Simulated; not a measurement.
Debugging a comparison of functionals at one structure of HgTe, space group Cmcm (unnamed code's Python interface).

At the Python prompt:
```pycon
>>> import csv
>>> import dft as az
>>> hgte = (
...     az.Lattice.from_parameters(5.985036, 6.933858, 5.798157, alpha=90, beta=90, gamma=90)
...     .space_group(63, hermann_mauguin="Cmcm")
...     .atom("Hg", [0.5, 0.15695, 0.75])
...     .atom("Te", [0.5, 0.715191, 0.75])
...     .primitive()
... )
>>> hgte.resolved().sites[-1]
Site(symbol='Te', position=(0.21519100000000002, 0.784809, 0.25), moment=None, axis=None, held=None, saved=None)
>>> calc = (
...     hgte.calculation()
...     .occupations("Fixed")
...     .basis(34 * az.Ry)
...     .kpoints(mesh=(4, 4, 4))
...     .forces()
...     .stress()
... )
>>> rows = []
>>> for value in ["blyp", "lda", "pbesol"]:
...     r = calc.functional(value).run(threads=1).report
...     rows.append((value, r["free_energy_ev"] / len(r["lattice"]["sites"]), r["n_iterations"], sum(r["stress_gpa"][i][i] for i in range(3)) / 3, max(abs(f) for row in r["forces_ev_ang"] for f in row), r["n_kpoints"]))
...
RunWarning: iter 1: σ=0 fill of 36 bands saw a band overlap (occupied 10.8831 eV > unoccupied 8.8718 eV) — on an unconverged iterate often a transient of an unconverged empty band; one that stands at the close is told there (band_overlap_at_count); if the run fails to converge, the spectrum is likely genuinely [...]
RunWarning: the bands overlap at the fill by count (36 filled at each k-point of a channel): the highest filled level, 10.990528 eV at k-index 11, stands 2.0239 eV over the lowest empty one, 8.966643 eV at k-index 18, so that a fill of the lowest levels lies lower and no gap is reported. A metal, or a carrier in a [...]
>>> with open("xc.csv", "w", newline="") as handle:
...     writer = csv.writer(handle)
...     writer.writerow(["functional", "F/atom (eV)", "iterations", "P (GPa)", "max component (eV/A)", "k-points"])
...     writer.writerows([round(v, 5) if isinstance(v, float) else v for v in row] for row in rows)
...
73
>>> print(open("xc.csv").read())
functional,F/atom (eV),iterations,P (GPa),max component (eV/A),k-points
blyp,-10418.9134,7,4.58125,0.07087,21
lda,-10174.72631,7,-4.17888,0.21708,21
pbesol,-10284.70318,6,-2.61146,0.13985,21
```

No error stopped it. What is wrong with the input all the same?

The fault: fixed occupations, though the bands overlap at this level of theory. The correction:

```diff
--- before
+++ after
@@
     hgte.calculation()
-    .occupations("Fixed")
+    .occupations("fermi_dirac", width=0.1)
     .basis(34 * az.Ry)
```

Interactive session:
```pycon
[earlier lines as before]
>>> calc = (
...     hgte.calculation()
...     .occupations("fermi_dirac", width=0.1)
...     .basis(34 * az.Ry)
...     .kpoints(mesh=(4, 4, 4))
...     .forces()
...     .stress()
... )
>>> rows = []
>>> for value in ["blyp", "lda", "pbesol"]:
...     r = calc.functional(value).run(threads=1).report
...     rows.append((value, r["free_energy_ev"] / len(r["lattice"]["sites"]), r["n_iterations"], sum(r["stress_gpa"][i][i] for i in range(3)) / 3, max(abs(f) for row in r["forces_ev_ang"] for f in row), r["n_kpoints"]))
...
>>> with open("xc.csv", "w", newline="") as handle:
...     writer = csv.writer(handle)
...     writer.writerow(["functional", "F/atom (eV)", "iterations", "P (GPa)", "max component (eV/A)", "k-points"])
...     writer.writerows([round(v, 5) if isinstance(v, float) else v for v in row] for row in rows)
...
73
>>> print(open("xc.csv").read())
functional,F/atom (eV),iterations,P (GPa),max component (eV/A),k-points
blyp,-10418.98167,6,3.98141,0.07913,21
lda,-10174.79636,6,-4.79791,0.22995,21
pbesol,-10284.77235,6,-3.21968,0.15116,21
```

What to keep in mind:
- BLYP can be off by several per cent in the lattices of metals, and by several GPa in the pressure at a fixed cell.
- The mesh is modest for a metal, so energies can be off by several to tens of meV an atom and pressures by half a GPa or more; differences at equal mesh fare better.
- Pressure is positive in compression.
- Spin-orbit coupling, which matters for elements this heavy, is left out.
- This cell is a computed structure, which may not be the phase found in nature.
- Total energies of different functionals can't be compared; pressures, moments and gaps at this one structure can.
- The whole script took 18 s on 1 thread of Arm Neoverse V1, with other jobs on the host, peak memory 0.49 GiB.
